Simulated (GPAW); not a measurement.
Runs of GPAW 26.7.0 on AlCu3. Symmetry: Pm-3m, No. 221, cubic system. Conventional cell: a = 3.637 Å, b = 3.637 Å, c = 3.637 Å, α = 90.00°, β = 90.00°, γ = 90.00°. Cu (site symmetry 4/mmm) has 8 Cu at 2.57 Å and 4 Al at 2.57 Å as nearest neighbours. Around Al (site symmetry m-3m) lie 12 Cu at 2.57 Å. The cell comes from a database or a generator and needn't be the stable form of this composition.

```tsv
task	level	cell	optimizer	fmax	max steps	convergence	band path	gap on the mesh (eV)	pressure (GPa)	relaxed volume (Å³/atom)
relaxation of cell and atoms	PBEsol+D3(BJ)+ATM	relaxed	BFGS	0.02 eV/Å	60	density=1e-05 forces=0.0001	-	none	0.1	11.70
relaxation of cell and atoms	PBEsol	relaxed	BFGS	0.02 eV/Å	60	density=1e-05 forces=0.0001	-	none	0.0	(a)
band structure	PBEsol	as given	-	-	-	-	GXMGRX,MR	-	0.8	-
relaxation of cell and atoms	PBEsol+D3	relaxed	BFGS	0.02 eV/Å	60	density=1e-05 forces=0.0001	-	none	0.2	11.58
```

Alike in all rows: potentials or basis PAW data sets generated in the run's folder for this functional, pw; no spin polarisation; k mesh 7 × 7 × 7; cutoff (eV) 600; smearing fermi-dirac 0.05 eV.

Fill in the values left out.

(a) 12.09.

Caveats: with this Cu data set, volumes or pressures lay over 1.5 % or 2 GPa off other programs in two to four cells of ten; the real-space grid changes only in steps as the cell moves (some runs); pairwise dispersion overbinds metals, which lowers pressure and volume (some runs).

A k mesh can miss the band edges.

A gap of «none» marks a metal or a gap under the smearing width.

Not every run made on this cell is shown here.

Run times: 4 timed runs behind this (inputs of 4 atoms) needed 60 to 86 s of wall time each, on one thread of Arm Neoverse V1 or Arm Neoverse V2. Of these: PBEsol band structure, 60 s; PBEsol cell relaxation, 76 s; PBEsol+D3 cell relaxation, 86 s. The times give a sense of scale, and aren't a controlled comparison. The hosts were shared with other jobs, which can slow a run.
